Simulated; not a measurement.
Crystal: LaNi2As2.

```
La As Ni
1.0
    -2.05534    2.05534    5.01821
     2.05534   -2.05534    5.01821
     2.05534    2.05534   -5.01821
La As Ni
1 2 2
Direct
  0.00000 0.00000 0.00000
  0.36184 0.36184 0.00000
  0.63816 0.63816 0.00000
  0.75000 0.25000 0.50000
  0.25000 0.75000 0.50000
```

The cell is a database's computed one.

Base run:

| Property | Result |
| --- | --- |
| Program | unnamed code |
| Functional | PBEsol |
| Potentials or basis | built-in PAW |
| Cutoff | 420 eV (not typed: the program's choice for these potentials) |
| k mesh | 7 × 7 × 7 |
| Occupations | fermi-dirac, width 0.05 eV |
| Spin | collinear spin, ferromagnetic start |
| Starting moments | [0.0, 0.0, 0.0, 1.0, 1.0] μB |

Its results: band gap on the k mesh none (metal or under the smearing width); pressure -0.9 GPa; net moment 0.00 μB per cell; largest force 0.299 eV/Å.

Q: The run is repeated on the same cell with these changes: functional from PBEsol to PBE. What comes out?

A: Band gap on the k mesh none (metal or under the smearing width); pressure 4.7 GPa; net moment 0.00 μB per cell; largest force 0.497 eV/Å.

PBE binds less tightly than PBEsol, so the same cell stands under more pressure.

Caveats: spin-orbit coupling is left out, which moves the levels of the heavy elements; the starting moments weren't kept; the PAW data sets come from PBE, with cores solved anew for the run's functional, which leaves a small shift of forces and pressure (some runs).

Wall time of the runs with 5 atoms in the input: PBEsol band structure, 36 s; PBE band structure, 46 s. They ran on 2 threads of Intel Xeon at 2.7 GHz. Launch command: `dft run input.yaml --threads 2 --pin off --max-ram 5632MiB --backend cpu --events-out ev --progress --plain --runs-dir out`. The times give a sense of scale, and aren't a controlled comparison. The hosts were shared with other jobs. The program was a development build.
